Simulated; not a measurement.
**InAs: strain energy, fitted**

InAs, P6_3mc, a = 4.295 Å, c = 7.058 Å. This isn't the usual stable structure of the compound. The program: PBEsol, PAW, 420 eV, Γ-centred 12×12×8 mesh on 4 atoms, Gaussian smearing 0.10 eV; no spin polarisation. Series: equal strain along all axes, cell held, atoms relaxed; x is the strain in per cent. y is the free energy over the unstrained cell, V0 = 28.182 Å³/atom.

| x (%) | y (meV/atom) |
| --- | --- |
| -4.5 | 105.29 |
| -3.0 | 44.12 |
| -1.5 | 10.38 |
| 0.0 | 0.00 |
| 1.5 | 9.42 |
| 3.0 | ? |
| 4.5 | 75.56 |

**Question.** Fit y = c2 x² + c3 x³ to the other rows, turn c2 into a modulus, and predict the missing energy.

**Answer.** Least squares on the rows shown. y = 4.4602 x² − 0.16244 x³. In eV per unit strain² c2 is 44.60; the stiffness is B for this strain (E = 9/2 B V0 ε², shape held): 2 × 44.60 × 160.2 / (9 × 28.182) = 56 GPa. At x = 3.0 the fit asked for gives 35.76 meV/atom. The run gave 35.51 meV/atom, so the fit is 0.25 meV/atom too high, within twice the rms miss on the fitted rows (0.22 meV/atom).

Run times: 9 of the runs behind this (inputs of 4 atoms) needed 31 to 99 s of wall time each (median 47 s), on one thread of Arm Neoverse V1 or Intel Xeon Platinum 8259CL (Skylake/Cascade Lake). The hosts were shared, and the program was a development build.
